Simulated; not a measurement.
# Clamped-ion strain scan in TiRh

All numbers below come from DFT PBE, scalar-relativistic, plane waves, PAW. Settings: plane waves to 420 eV, k-mesh 16×16×16 (Γ-centred), Gaussian smearing 0.15 eV. No spin polarisation. Energies are free energies at this smearing, counted from the undisturbed cell; pressure is positive in compression.

The starting cell (as given, not relaxed at this level; it stands at -0.9 GPa, and it needn't be the usual structure):

```
Ti Rh
1.0
     3.11520    0.00000    0.00000
     0.00000    3.11520    0.00000
     0.00000    0.00000    3.11520
Ti Rh
1 1
Direct
  0.50000 0.50000 0.50000
  0.00000 0.00000 0.00000
```

The cell is strained by ε times the Voigt pattern (0, 1, 0, 0, 0, 0) (xx, yy, zz, yz, xz, xy; engineering shear) with fractional coordinates fixed. The cell is metallic on the mesh throughout.

| ε | ΔE (meV/atom) |
| --- | --- |
| -0.0600 | 24.4 |
| -0.0300 | 3.8 |
| 0.0000 | 0.0 |
| 0.0150 | 2.8 |
| 0.0450 | 16.7 |
| 0.0600 | 27.9 |

**Question.** Predict the pressure (GPa) at each point.

**Answer.**
```
      ε  pressure (GPa)
-0.0600            12.0
-0.0300             5.0
 0.0000            -0.9
 0.0150            -3.6
 0.0450            -8.3
 0.0600           -10.5
```

Timing: 6 of the runs behind this (PBE single point; inputs of 2 atoms) took 5 to 16 s of wall time each (median 12 s), on one thread (processor not recorded). The program was a development build.
